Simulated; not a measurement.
**Convergence of C**

```yaml
crystal:
  lattice:
    - [0.00000, 2.12700, 3.34800]
    - [1.22800, 0.00000, 3.34800]
    - [1.22800, 2.12700, 0.00000]
  atoms:
    - { symbol: C, position: [0.16667, 0.83333, 0.16667] }
    - { symbol: C, position: [0.83333, 0.16667, 0.83333] }
```

Atoms are numbered in the order listed.

The cell is COD entry 9000046, as deposited and not checked against the literature; nothing was relaxed.

Level of theory: DFT, PBE, PAW with the program's default frozen-core files, scalar-relativistic.

The runs use a Γ-centred 18×18×18 k mesh, Fermi–Dirac smearing of 0.05 eV, cutoff 420 eV, no spin polarisation. One setting is then changed at a time.

```json
{"k mesh": "18×18×18 (base)", "free energy less the base's (meV/atom)": "0.0", "P (GPa)": "4.59", "Vzz C1 (10²¹ V/m²)": "2.36"}
{"k mesh": "5×5×5", "free energy less the base's (meV/atom)": "9.9", "P (GPa)": "4.72", "Vzz C1 (10²¹ V/m²)": "2.36"}
{"k mesh": "9×9×9", "free energy less the base's (meV/atom)": "3.1", "P (GPa)": "4.60", "Vzz C1 (10²¹ V/m²)": "2.36"}
{"k mesh": "14×14×14", "free energy less the base's (meV/atom)": "-0.2", "P (GPa)": "4.60", "Vzz C1 (10²¹ V/m²)": "2.36"}
{"k mesh": "25×25×25", "free energy less the base's (meV/atom)": "-0.1", "P (GPa)": "4.59", "Vzz C1 (10²¹ V/m²)": "2.36"}
```

Timing: 5 timed runs behind this (inputs of 2 atoms) took 0.69 to 29 s of wall time each (median 3 s), on one thread of Arm Neoverse V1 (where recorded). Launch command of the longest: `dft run input.yaml --threads 1 --pin off --max-ram 2048MiB --backend cpu --events-out ev --progress --plain --runs-dir out`. Some hosts were shared with other jobs. The program was a development build.
